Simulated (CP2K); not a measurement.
Runs of CP2K 2026.2 on SnS. Symmetry: F-43m, No. 216, cubic system. Conventional cell: a = 6.530 Å, b = 6.530 Å, c = 6.530 Å, α = 90.00°, β = 90.00°, γ = 90.00°. Sn (site symmetry -43m) is surrounded by 4 S at 2.83 Å. S (site symmetry -43m) is surrounded by 4 Sn at 2.83 Å. Measurements of this composition are mostly on another form, of space group No. 62.

```csv
level,gap on the mesh (eV),pressure (GPa),relaxed volume (Å³/atom)
revPBE,0.47,0.0,35.98
PBEsol,0.14,0.0,34.46
PBE,(a),0.0,35.41
LDA,none,0.0,(b)
```

Alike in all rows: task relaxation of cell and atoms; potentials or basis POTENTIAL_UZH Sn GTH-PBE-q4, S GTH-PBE-q6; TZVP-MOLOPT-PBE-GTH basis; no spin polarisation; cell relaxed; k mesh 6 × 6 × 6; smearing fermi-dirac 0.05 eV.

Task: Estimate the missing entries.

Result: (a) 0.34; (b) 34.15.

Caveats: the basis of atomic orbitals isn't converged, which shifts pressures, moduli and gaps; the potentials were made for another functional, which shifts forces and pressure (some runs); spin-orbit coupling is left out, which moves the levels of the heavy elements (some runs).

A k mesh can miss the band edges, and the runs leave out spin-orbit coupling on Sn.

A gap of «none» marks a metal or a gap under the smearing width.

Wall time of the runs with 2 atoms in the input: LDA cell relaxation, 49 s; PBEsol cell relaxation, 52 s; PBE cell relaxation, 57 s; revPBE cell relaxation, 59 s. They ran on one thread of Arm Neoverse V1. Launch command: `OMP_NUM_THREADS=1 cp2k.psmp -i sns_vcrelax.inp -o sns_vcrelax.out`. The times give a sense of scale, and aren't a controlled comparison. The hosts were shared, so the times are rough.
